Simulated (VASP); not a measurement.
Set up this calculation in VASP 6.6.1, as the native input.

```yaml
Task: single point
Functional: PBE
Potentials_or_basis: VASP PAW PBE potentials, release 64 (Ir, Cl)
Cutoff: 520 eV
k_mesh: 5 × 5 × 5
Occupations: gaussian, width 0.02 eV
Spin: no spin polarisation
Further_INCAR_settings: ALGO = Fast; EDIFF = 1e-07
```

The structure of IrCl3 lies in POSCAR:

```
IrCl3
6.0821
    0.499883576890     -0.866084663570      0.000000000000
    0.499883576890      0.866084663570      0.000000000000
   -0.317116977475      0.000000000000      0.954383884316
Ir Cl
2 6
Direct
    0.8333699300      0.1666300700      0.0000000000
    0.1666300700      0.8333699300      0.0000000000
    0.0774561300      0.4293269100      0.7767132700
    0.5706730900      0.9225438700      0.2232867300
    0.2189359400      0.2189359400      0.2238723000
    0.7810640600      0.7810640600      0.7761277000
    0.4293269100      0.0774561300      0.7767132700
    0.9225438700      0.5706730900      0.2232867300
```

The cell comes from a database or a generator and needn't be the stable form of this composition.

One way to write it, as run:

INCAR

```
SYSTEM = IrCl3
PREC = Accurate ; ENCUT = 520
EDIFF = 1E-7 ; ISMEAR = 0
SIGMA = 0.02 ; LREAL = .False.
LASPH = .True. ; NELM = 60
ALGO = Fast ; ISIF = 2
LWAVE = .False. ; LCHARG = .False.
GGA = PE
```

KPOINTS

```
Automatic mesh
0
Gamma
  5 5 5
  0 0 0
```

Potentials or basis: VASP PAW PBE potentials, release 64 (Ir, Cl).

Command:

```console
$ cat potpaw_PBE.64/Ir/POTCAR potpaw_PBE.64/Cl/POTCAR > POTCAR
$ mpirun -np 1 vasp_std > vasp.out
```

Results of the run:

The pressure is 1.3 GPa and the largest force is 0.013 eV/Å. The band gap on the k mesh is 1.82 eV, indirect (least direct gap 1.89 eV).

Caveat: spin-orbit coupling is left out, which moves the levels of the heavy elements; an odd mesh through Γ misses points on the zone boundary, where band edges often lie; this functional lacks dispersion, which binds the layers, so the pressure and a relaxed spacing across them are unreliable.

Wall time 3.9 min on 1 thread of AMD EPYC 9R45 (Zen 5) (shared host), peak memory 0.4 GiB.
